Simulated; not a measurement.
## Calculated electric field gradients for Na2Ti2O5

The cell is a computed structure from the Materials Project (it need not be an observed phase).

Space group P2_1/c (No. 14); a = 5.4971, b = 12.1495, c = 10.7695 Å, β = 120.14°.

```
site  Wyckoff  site symmetry       x       y       z
 Na1       4e              1  0.9178  0.5287  0.6199
 Na2       4e              1  0.4158  0.9962  0.6294
 Ti9       4e              1  0.3692  0.6929  0.5579
Ti10       4e              1  0.9826  0.8247  0.6731
 O17       4e              1  0.7247  0.7114  0.5786
 O18       4e              1  0.3580  0.5650  0.6300
 O19       4e              1  0.8416  0.9566  0.6195
 O20       4e              1  0.2867  0.8097  0.6429
 O21       4e              1  0.8992  0.3181  0.6338
```

One atom of each set is listed.

Method: Kohn–Sham DFT, PBE, plane waves and PAW, scalar-relativistic, 420 eV cutoff, Γ-centred 5×2×3 k-points, Fermi–Dirac smearing 0.02 eV.

C_Q = eQV_zz/h, which is 24.18 MHz for Q = 1 b and V_zz = 10²¹ V/m²; η = (V_xx − V_yy)/V_zz.

Na-23: I = 3/2, Q = 104.0 mb; ⁴⁹Ti: I = 7/2, Q = 247.0 mb; ¹⁷O: I = 5/2, Q = -25.58 mb. Q values from Pyykkö, Mol. Phys. 116, 1328 (2018).

Q: Give the quadrupolar parameters of the distinct sites.

A: 

```json
{"site": "Na1", "atoms": "4", "first shell": "5 O at 2.40–2.60 Å", "V_xx, V_yy, V_zz (10²¹ V/m²)": "0.12, 0.40, -0.52", "η": "0.54", "C_Q (MHz)": "-1.32"}
{"site": "Na2", "atoms": "4", "first shell": "4 O at 2.39–2.44 Å; also 1 O at 3.14 Å", "V_xx, V_yy, V_zz (10²¹ V/m²)": "0.38, 0.64, -1.03", "η": "0.26", "C_Q (MHz)": "-2.58"}
{"site": "Ti9", "atoms": "4", "first shell": "4 O at 1.75–1.87 Å", "V_xx, V_yy, V_zz (10²¹ V/m²)": "0.87, 1.32, -2.19", "η": "0.21", "C_Q (MHz)": "-13.1"}
{"site": "Ti10", "atoms": "4", "first shell": "4 O at 1.75–1.87 Å", "V_xx, V_yy, V_zz (10²¹ V/m²)": "0.97, 1.74, -2.71", "η": "0.29", "C_Q (MHz)": "-16.2"}
{"site": "O17", "atoms": "4", "first shell": "2 Ti at 1.87 Å, 1 Na at 2.40 Å", "V_xx, V_yy, V_zz (10²¹ V/m²)": "0.26, 1.39, -1.64", "η": "0.69", "C_Q (MHz)": "1.02"}
{"site": "O18", "atoms": "4", "first shell": "1 Ti at 1.75 Å; also 3 Na at 2.39–2.60 Å", "V_xx, V_yy, V_zz (10²¹ V/m²)": "0.42, 0.81, -1.23", "η": "0.32", "C_Q (MHz)": "0.759"}
{"site": "O19", "atoms": "4", "first shell": "1 Ti at 1.75 Å; also 3 Na at 2.39–2.58 Å", "V_xx, V_yy, V_zz (10²¹ V/m²)": "0.33, 0.99, -1.32", "η": "0.50", "C_Q (MHz)": "0.820"}
{"site": "O20", "atoms": "4", "first shell": "2 Ti at 1.86–1.87 Å, 1 Na at 2.40 Å", "V_xx, V_yy, V_zz (10²¹ V/m²)": "0.34, 1.44, -1.78", "η": "0.62", "C_Q (MHz)": "1.10"}
{"site": "O21", "atoms": "4", "first shell": "2 Ti at 1.84 Å, angle 154°; also 1 Na at 2.57 Å", "V_xx, V_yy, V_zz (10²¹ V/m²)": "0.10, 1.85, -1.96", "η": "0.90", "C_Q (MHz)": "1.21"}
```

At O18 and O19 V_zz points along its bond to Ti (within 3°) in each case.

The run behind this (36 atoms in its input) needed 6.6 min (wall time) on one thread of Arm Neoverse N1. The command was `dft run input.yaml --threads 1 --pin off --max-ram 3072MiB --backend cpu --events-out ev --progress --plain --runs-dir out`. The host was shared, and the program was a development build.
